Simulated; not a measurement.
Crystal: SnS.

```xyz
4
Lattice="2.0740 -5.7400 0.0000 2.0740 5.7400 0.0000 0.0000 0.0000 4.1770" Properties=species:S:1:pos:R:3 pbc="T T T"
Sn    2.0740    4.3624    3.1327
Sn    2.0740   -4.3624    1.0442
S     2.0740    1.7335    3.1327
S     2.0740   -1.7335    1.0442
```

Measurements of this composition are mostly on another form, of space group No. 62.

Base run:

| Item | Value |
| --- | --- |
| Program | unnamed code |
| Functional | PBE |
| Potentials or basis | built-in PAW |
| Cutoff | 420 eV (not typed: the program's choice for these potentials) |
| k mesh | 7 × 7 × 7 |
| Occupations | gaussian, width 0.1 eV |
| Spin | no spin polarisation |

Its results: band gap on the k mesh 0.85 eV, indirect (least direct gap 0.98 eV); pressure -1.4 GPa; largest force 0.427 eV/Å.

Problem. The run is repeated on the same cell with these changes: functional from PBE to PBEsol; occupations from gaussian, width 0.1 eV to gaussian, width 0.02 eV. What comes out?

Solution. Band gap on the k mesh 0.79 eV, indirect (least direct gap 0.91 eV); pressure -4.3 GPa; largest force 0.491 eV/Å.

Caveats: odd divisions of the mesh miss points on the zone boundary, where band edges often lie, so the gap on the mesh can be too wide; spin-orbit coupling is left out, which moves the levels of the heavy elements; the cell was measured hot, at 905 K; the PAW data sets come from PBE, with cores solved anew for the run's functional, which leaves a small shift of forces and pressure (some runs).

A k mesh can miss the band edges.

Wall-clock times with 4 atoms in the input: PBEsol single point, 4.9 s; PBE single point, 5.8 s. They ran on 2 threads of Intel Xeon at 2.7 GHz. Launch command: `dft run input.yaml --threads 2 --pin off --max-ram 5632MiB --backend cpu --events-out ev --progress --plain --runs-dir out`. This isn't a like-for-like benchmark. The hosts were shared with other jobs. The program was a development build.
